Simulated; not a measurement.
# Al2O3 with nitrogen replacing O: a run for the field gradients

```yaml
crystal:
  lattic:
    - [-4.7605, -2.7484759565, 4.3318666667]
    - [4.7605, -2.7484759565, 4.3318666667]
    - [0.0, 5.4969519129, 4.3318666667]
  atoms:
    - { symbol: Al, position: [0.35216, 0.35216, 0.35216] }
    - { symbol: Al, position: [0.85216, 0.85216, 0.35216] }
    - { symbol: Al, position: [0.85216, 0.35216, 0.85216] }
    - { symbol: Al, position: [0.35216, 0.85216, 0.85216] }
    - { symbol: Al, position: [0.14784, 0.14784, 0.14784] }
    - { symbol: Al, position: [0.64784, 0.64784, 0.14784] }
    - { symbol: Al, position: [0.64784, 0.14784, 0.64784] }
    - { symbol: Al, position: [0.14784, 0.64784, 0.64784] }
    - { symbol: Al, position: [0.64784, 0.64784, 0.64784] }
    - { symbol: Al, position: [0.14784, 0.14784, 0.64784] }
    - { symbol: Al, position: [0.14784, 0.64784, 0.14784] }
    - { symbol: Al, position: [0.64784, 0.14784, 0.14784] }
    - { symbol: Al, position: [0.85216, 0.85216, 0.85216] }
    - { symbol: Al, position: [0.35216, 0.35216, 0.85216] }
    - { symbol: Al, position: [0.35216, 0.85216, 0.35216] }
    - { symbol: Al, position: [0.85216, 0.35216, 0.35216] }
    - { symbol: "N", position: [0.59666, 0.40334, 0.75], spin: 1.0 }
    - { symbol: O, position: [0.09666, 0.90334, 0.75] }
    - { symbol: O, position: [0.09666, 0.40334, 0.25] }
    - { symbol: O, position: [0.59666, 0.90334, 0.25] }
    - { symbol: O, position: [0.75, 0.59666, 0.40334] }
    - { symbol: O, position: [0.25, 0.09666, 0.40334] }
    - { symbol: O, position: [0.25, 0.59666, 0.90334] }
    - { symbol: O, position: [0.75, 0.09666, 0.90334] }
    - { symbol: O, position: [0.40334, 0.75, 0.59666] }
    - { symbol: O, position: [0.90334, 0.25, 0.59666] }
    - { symbol: O, position: [0.90334, 0.75, 0.09666] }
    - { symbol: O, position: [0.40334, 0.25, 0.09666] }
    - { symbol: O, position: [0.40334, 0.59666, 0.25] }
    - { symbol: O, position: [0.90334, 0.09666, 0.25] }
    - { symbol: O, position: [0.90334, 0.59666, 0.75] }
    - { symbol: O, position: [0.40334, 0.09666, 0.75] }
    - { symbol: O, position: [0.25, 0.40334, 0.59666] }
    - { symbol: O, position: [0.75, 0.90334, 0.59666] }
    - { symbol: O, position: [0.75, 0.40334, 0.09666] }
    - { symbol: O, position: [0.25, 0.90334, 0.09666] }
    - { symbol: O, position: [0.59666, 0.25, 0.40334] }
    - { symbol: O, position: [0.09666, 0.75, 0.40334] }
    - { symbol: O, position: [0.09666, 0.25, 0.90334] }
    - { symbol: O, position: [0.59666, 0.75, 0.90334] }
magnetization:
  spin_polarized: true
kpoints:
  mp_grid: { grid: [3, 3, 3] }
scf:
  occupations: { method: fermi_dirac, width: 0.01 }
  max_iter: 100
hamiltonian:
  xc: pbe
  pseudopotentials: { kind: paw }
output:
  forces: true
  stress: true
  populations: true
  efg:
    quadrupole_moments_barn: { Al: 0.1466, "N": 0.02044, O: -0.02558 }
    contact_densities: true
```

```sh
dft run input.yaml --threads 4 --pin off --max-ram 8192MiB --backend cpu --events-out ev --progress --plain --runs-dir out
```

(1) What happens when this input is run?

## Answers

(1) The input was rejected before any iteration. The input holds a misspelt key. The program says:

```
Error: YAML parse error: error: line 2 column 3: unknown field `lattic`, expected one of checkpoint, saddle_side, structure_sha256, lattice, periodic, space_group, setting, atoms, reduce_to_primitive, conventional_axes, supercell, defects, symmetry, host
 --> <input>:2:3
  |
1 | crystal:
2 |   lattic:
  |   ^ unknown field `lattic`, expected one of checkpoint, saddle_side, structure_sha256, lattice, periodic, space_group, setting, atoms, reduce_to_primitive, conventional_axes, supercell, defects, symmetry, host
3 |     - [-4.7605, -2.7484759565, 4.3318666667]
4 |     - [4.7605, -2.7484759565, 4.3318666667]
  |
```

Against a sound input the change was `crystal.lattice`: lattice → lattic; `scf.max_iter`: not typed → 100.

With the sound settings the run converges and gives V_zz (10²¹ V/m²) Al1 0.58 (η 0.19), Al2 0.58 (η 0.13), Al3 -0.84 (η 0.74), Al4 0.60 (η 0.22), Al9 -1.83 (η 0.42), Al10 0.57 (η 0.18), among others; a site carries the number of its first atom in the input. The defect repeats with the cell of 40 atoms, so it feels its images: sites between two images don't show the values beside a lone defect, and zeros or small values of η there can come from the images' arrangement. Al and O carry a gradient in the pure host already, so the values there aren't the defect's effect alone. With a gap of 0.7 eV on this mesh, small gradients can still move by 0.1 × 10²¹ V/m² or more as the k-mesh gets denser. The cell keeps the host's lattice, where the PBE pressure is 9 GPa. The neighbours have not yet relaxed around the defect (largest force 0.76 eV/Å), so a real crystal will differ.
